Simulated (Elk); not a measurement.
Bands of LiGa

```xyz
4
Lattice="0.0000 3.0845 3.0845 3.0845 0.0000 3.0845 3.0845 3.0845 0.0000" Properties=species:S:1:pos:R:3 pbc="T T T"
Li    0.0000    0.0000    0.0000
Li    1.5422    1.5422    1.5422
Ga    3.0845    3.0845    3.0845
Ga    4.6267    4.6267    4.6267
```

Atoms are numbered in the order listed.

The cell comes from COD entry 1540165, which wasn't checked; take it as a given geometry.

Theory: DFT, PBE, all-electron APW+lo, Dirac cores, scalar-relativistic bands with second-variational spin-orbit coupling (Elk 11.2.3 with local patches).

Numerical set-up: a Γ-centred 8×8×8 k mesh, Fermi–Dirac smearing of 0.0544 eV, R·Kmax = 8 on the mean sphere radius, lmax = 10, no spin polarisation; no run of a second program bears this one out, and levels, gaps and moments can depend on Elk's basis and start; second-variational spin–orbit splittings of p shells run somewhat low.

Points in fractions of the reciprocal vectors of this cell: Γ (0, 0, 0), X (0.5, 0, 0.5), U (0.625, 0.25, 0.625), K (0.375, 0.375, 0.75), L (0.5, 0.5, 0.5), W (0.5, 0.25, 0.75). The path joins them by straight lines in the order Γ–X–U–K–Γ–L–W–X; legs that retrace an earlier one aren't tabulated. Energies are in eV from the Fermi level.

Problem. List the levels at W between -14 and 8 eV.

Solution. -7.21 (×2), -7.20 (×2), -3.87 (×2), -3.83 (×2), 2.12 (×2), 2.15 (×2), 3.83 (×2), 3.83 (×2).

Problem. List the levels at K between -14 and 8 eV.

Solution. -7.70 (×2), -6.79 (×2), -4.18 (×2), -2.82 (×2), 0.11 (×2), 2.45 (×2), 5.35 (×2), 5.68 (×2), 6.03 (×2), 6.69 (×2).

Problem. List the levels at L between -14 and 8 eV.

Solution. -8.84 (×2), -6.36 (×2), -1.09 (×2), -0.98 (×2), -0.03 (×2), 0.90 (×2), 0.91 (×2), 5.00 (×2), 7.71 (×2), 7.81 (×2).

Problem. What is the band gap?

Solution. none: bands cross the Fermi level, a metal.

Time and hardware: the Elk run behind this (4 atoms in its input) needed 11 min of wall time on one thread of Intel Xeon Platinum 8259CL (Skylake/Cascade Lake). Launch command: `OMP_NUM_THREADS=1 elk`. The host was shared with other jobs.
